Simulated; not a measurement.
Crystal: BaO.

```
CELL_PARAMETERS angstrom
0.00000 2.75000 2.75000
2.75000 0.00000 2.75000
2.75000 2.75000 0.00000
ATOMIC_POSITIONS crystal
Ba 0.00000 0.00000 0.00000
O 0.50000 0.50000 0.50000
```

Base run:

```yaml
Program: an electronic-structure code
Functional: PBEsol
Potentials_or_basis: built-in PAW
Cutoff: "420 eV (not typed: the program's choice for these potentials)"
k_mesh: 8 × 8 × 8
Occupations: fermi-dirac, width 0.05 eV
Spin: no spin polarisation
```

Its results: band gap on the k mesh 1.86 eV, direct; pressure -0.4 GPa.

**Question.** The run is repeated on the same cell with these changes: functional from PBEsol to RPBE. What comes out?

**Answer.** Band gap on the k mesh 2.09 eV, direct; pressure 5.5 GPa.

RPBE binds less tightly than PBEsol, so the same cell stands under more pressure.

Caveats: spin-orbit coupling is left out, which moves the levels of the heavy elements; the PAW data sets come from PBE, with cores solved anew for the run's functional, which leaves a small shift of forces and pressure.

Wall times with 2 atoms in the input: PBEsol band structure, 0.61 s; RPBE band structure, 0.64 s. They ran on 2 threads of AMD EPYC 9R45 (Zen 5). Each time covers all that its run computed. The hosts were shared with other jobs. The program was a development build.
